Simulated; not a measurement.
## Two states of CuMoO₄

```xyz
12
Lattice="4.6752 0.0000 0.0000 -0.2142 4.8041 0.0000 -0.9070 0.0640 5.7158" Properties=species:S:1:pos:R:3 pbc="T T T"
O     3.2143    2.7808    2.1623
O     0.3397    2.0873    3.5535
Mo   -0.1814    1.2530    1.8569
Mo    3.7354    3.6151    3.8589
O     0.4576    4.6042    2.3178
O     3.0965    0.2638    3.3981
Cu    1.4709    1.2264    4.8265
Cu    2.0831    3.6417    0.8893
O     0.9423    2.0665    0.8374
O     2.6117    2.8016    4.8785
O     3.3038    0.4925    0.6928
O     0.2502    4.3756    5.0231
```

The numbers come from plane-wave PAW DFT: PBE, with U_eff = 1.12 eV on Cu d (all-electron-ortho-atomic projectors), 420 eV, 4×4×3 (shifted by 0, 0.5, 0 steps) k points, fermi-dirac occupations (width 0.1 eV). Nothing was relaxed.

State A: Cu7 up, Cu8 up (collinear spin). State B: Cu7 down, Cu8 up (collinear spin).

Problem. Which state is lower, and how do they differ?

Solution. State B is lower by 5.8 meV an atom at zero smearing; in free energy at this smearing B lies -5.0 meV an atom from A.

```json
{"state": "A", "free energy (meV/atom)": "5.0", "largest moment in a small sphere (μB)": "0.60", "net moment (μB/cell)": "1.93", "gap on mesh (eV)": "0.30", "pressure (GPa)": "16.3", "largest force (eV/Å)": "1.63"}
{"state": "B", "free energy (meV/atom)": "0.0", "largest moment in a small sphere (μB)": "0.58", "net moment (μB/cell)": "0.00", "gap on mesh (eV)": "0.88", "pressure (GPa)": "16.2", "largest force (eV/Å)": "1.67"}
```

Origin: a database entry at a rescaled volume. Caveats: an odd or shifted mesh can miss the band edges, so this level's true gap may be smaller; atoms or cell far from equilibrium.

Run times: of two timed runs behind this (inputs of 12 atoms), the shorter needed 71 s of wall time and the longer 88 s, on 2 threads (processor not recorded). The program was a development build.
